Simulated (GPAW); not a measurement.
Crystal: Cu.

```
Cu
1.0
     2.53410    0.00000    0.00000
    -1.26705    2.19459    0.00000
     0.00000    0.00000    4.11257
Cu
2
Direct
  0.66667 0.33333 0.75000
  0.33333 0.66667 0.25000
```

This isn't the form of Cu at room conditions, which is fcc.

| Property | Result |
| --- | --- |
| Program | GPAW 26.7.0 |
| Task | relaxation of cell and atoms |
| Functional | PBEsol |
| Dispersion | D3(BJ)+ATM |
| Potentials or basis | PAW data sets generated in the run's folder for this functional |
| Cutoff | 600 eV |
| Basis | pw |
| k mesh | 10 × 10 × 6 |
| Occupations | fermi-dirac, width 0.05 eV |
| Spin | no spin polarisation |

At the start: pressure -4.9 GPa; volume 11.44 Å³/atom.

Task: How do energy, volume and symmetry change on relaxing?

Result: Over 3 steps the energy falls by 4.6 meV/atom and the volume is 11.10 Å³/atom (-3.0 %); space group P6_3/mmc (No. 194, to 0.05 Å).

The path:
| step | energy change (eV) | largest force (eV/Å) | pressure (GPa) | volume (Å³) |
| --- | --- | --- | --- | --- |
| 1 | 0.0000 | 0.0000 | -4.89 | 22.87 |
| 2 | -0.0043 | 0.0000 | -3.70 | 22.70 |
| 3 | -0.0093 | 0.0000 | 0.19 | 22.19 |

Final structure:
```
Cu
1.0
     2.50909    0.00000    0.00000
    -1.25454    2.17293    0.00000
     0.00000    0.00000    4.07075
Cu
2
Direct
  0.66667 0.33333 0.75000
  0.33333 0.66667 0.25000
```

Caveat: with this Cu data set, volumes or pressures lay over 1.5 % or 2 GPa off other programs in two to four cells of ten; the real-space grid changes only in steps as the cell moves; pairwise dispersion overbinds metals, which lowers pressure and volume.

Cost: the GPAW run behind this (2 atoms in its input) took 54 s (wall time) on one thread of Arm Neoverse V2. The host was shared with other jobs.
